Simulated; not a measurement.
TaSe2:

```
CELL_PARAMETERS angstrom
3.43000 0.00000 0.00000
-1.71500 2.97047 0.00000
0.00000 0.00000 12.71000
ATOMIC_POSITIONS crystal
Ta 0.00000 0.00000 0.75000
Ta 0.00000 0.00000 0.25000
Se 0.66667 0.33333 0.88200
Se 0.33333 0.66667 0.38200
Se 0.66667 0.33333 0.61800
Se 0.33333 0.66667 0.11800
```

* Program: an electronic-structure code
* Task: relaxation of cell and atoms
* Functional: BLYP
* Potentials or basis: built-in PAW
* Cutoff: 420 eV (not typed: the program's choice for these potentials)
* k mesh: 7 × 7 × 2
* Occupations: fermi-dirac, width 0.05 eV
* Spin: no spin polarisation

At the start: volume 21.58 Å³/atom.

Problem. Where does the relaxation end?

Solution. It ends after 25 steps and the volume is 35.46 Å³/atom (+64.3 %); space group P6_3/mmc (No. 194, to 0.05 Å).

Step by step:
| step | energy change (eV) | largest force (eV/Å) | volume (Å³) |
| --- | --- | --- | --- |
| 1 | 0.0000 | 0.3065 | 129.50 |
| 2 | -0.3391 | 0.2879 | 146.70 |
| 3 | -0.4430 | 0.1039 | 150.80 |
| 4 | -0.4755 | 0.1101 | 155.03 |
| 5 | -0.4926 | 0.0365 | 160.32 |
| 6 | -0.4955 | 0.0106 | 166.06 |
| 7 | -0.4962 | 0.0158 | 164.51 |
| 8 | -0.4962 | 0.0018 | 164.65 |
| 9 | -0.5141 | 0.0006 | 164.65 |
| 10 | -0.5214 | 0.0088 | 168.95 |
| 11 | -0.5286 | 0.0596 | 175.76 |
| 12 | -0.5320 | 0.0136 | 179.45 |
| 13 | -0.5345 | 0.0669 | 186.24 |
| 14 | -0.5353 | 0.0021 | 187.63 |
| 15 | -0.5348 | 0.0192 | 191.12 |
| 16 | -0.5351 | 0.0000 | 190.20 |
| 17 | -0.5352 | 0.0002 | 189.87 |
| 18 | -0.5430 | 0.0003 | 189.87 |
| 19 | -0.5451 | 0.0161 | 194.81 |
| 20 | -0.5460 | 0.0728 | 202.62 |
| 21 | -0.5478 | 0.0085 | 208.68 |
| 22 | -0.5472 | 0.0413 | 213.17 |
| 23 | -0.5474 | 0.0207 | 213.02 |
| 24 | -0.5475 | 0.0000 | 212.73 |
| 25 | -0.5521 | 0.0008 | 212.73 |

Final structure:
```
Ta Se
1.0
     3.55414    0.00000    0.00000
    -1.77707    3.07797    0.00000
     0.00000    0.00000   19.44601
Ta Se
2 4
Direct
  0.00000 0.00000 0.75000
  0.00000 0.00000 0.25000
  0.66667 0.33333 0.83617
  0.33333 0.66667 0.33617
  0.66667 0.33333 0.66383
  0.33333 0.66667 0.16383
```

Caveat: the volume moved by over 15 %; the plane-wave basis is chosen anew once the cell has moved, so the energies of steps on either side of that aren't comparable; this functional lacks dispersion, which binds the layers, so the pressure and a relaxed spacing across them are unreliable, and here the layers came unbound; the PAW data sets come from PBE, with cores solved anew for the run's functional, which leaves a small shift of forces and pressure.

Timing: the BLYP cell relaxation behind this (6 atoms in its input) needed 2 min of wall time on 2 threads of Arm Neoverse V1, with a peak memory of 0.57 GiB. Command: `dft run input.yaml --threads 2 --pin off --max-ram 5632MiB --backend cpu --events-out ev --progress --plain --runs-dir out`. The host was shared, so the time is rough. The program was a development build.
